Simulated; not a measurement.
**CrClO (Pmmn): a single-point run**

Wanted: a converged single-point run for CrClO (Pmmn), and a check of what comes out. The structure is shown as the input types it.

Program: an electronic-structure code. Level of theory: DFT r2SCAN, scalar-relativistic, plane waves, PAW. These are calculated values, not measurements.

1 further run of the same task is left out (it didn't finish). Runs told in other sessions of the task aren't counted.

## Step 1: The system as given

The structure is orthorhombic, space group Pmmn (No. 59). The conventional cell has a = 3.192 Å, b = 3.861 Å, c = 8.030 Å, α = 90.00°, β = 90.00°, γ = 90.00°. Cl (site symmetry mm2) has 2 Cr at 2.33 Å in its first shell of neighbours. Cr (site symmetry mm2) has 4 O at 1.98 to 2.03 Å and 2 Cl at 2.33 Å in its first shell of neighbours. O (site symmetry mm2) has 4 Cr at 1.98 to 2.03 Å in its first shell of neighbours.

As a file:

```cif
data_structure
_symmetry_space_group_name_H-M 'Pmmn:1'
_symmetry_Int_Tables_number 59
_cell_length_a 3.1923
_cell_length_b 3.8605
_cell_length_c 8.0296
_cell_angle_alpha 90.000
_cell_angle_beta 90.000
_cell_angle_gamma 90.000
_cell_volume 98.96
loop_
_atom_site_label
_atom_site_type_symbol
_atom_site_symmetry_multiplicity
_atom_site_Wyckoff_symbol
_atom_site_fract_x
_atom_site_fract_y
_atom_site_fract_z
_atom_site_occupancy
Cl1 Cl 2 b 0.00000 0.50000 0.68451 1
Cr1 Cr 2 a 0.00000 0.00000 0.10468 1
O1 O 2 b 0.50000 0.00000 0.94872 1
```

## Step 2: Input and run

input.yaml

```yaml
crystal:
  lattice:
    - [3.1923367809, 0.0, 0.0]
    - [0.0, 3.8605156076, 0.0]
    - [0.0, 0.0, 8.029646503]
  atoms:
    - { symbol: Cl, position: [0.0, 0.5, 0.6845135676] }
    - { symbol: Cl, position: [0.5, 0.0, 0.3154864324] }
    - { symbol: Cr, position: [0.0, 0.0, 0.1046845657], spin: 3.0 }
    - { symbol: Cr, position: [0.5, 0.5, 0.8953154343], spin: 3.0 }
    - { symbol: O, position: [0.5, 0.0, 0.9487221096] }
    - { symbol: O, position: [0.0, 0.5, 0.0512778904] }
basis:
  ecutwfc: 500
  ecutrho_ratio: 4
kpoints:
  mp_grid: { grid: [10, 8, 4] }
hamiltonian:
  xc: r2scan
scf:
  occupations: { method: gaussian, width: 0.05 }
  max_iter: 100
output:
  forces: true
  stress: true
magnetization:
  spin_polarized: true
  initial_magnetization: 7
```

Command:

```sh
$ dft run input.yaml --threads 4 --pin off --max-ram 7168MiB --backend cpu --events-out ev --progress --plain --runs-dir out
```

What happens when this is run?

This run ends as converged, with warnings (stability check not made). Convergence says nothing about whether the input makes sense.

In the input, magnetization.initial_magnetization is 7. A typed moment is only a start; here the run ends at the energy of the run without it (within 1 meV an atom), so the result stands.

No remedy is needed.

Cost: one of the runs behind this (6 atoms in its input, 3 SCF iterations), needed 89 s on 4 threads of Arm Neoverse V2, with a peak memory of 1.4 GiB. The host was shared, so the time is rough. The program was a development build.
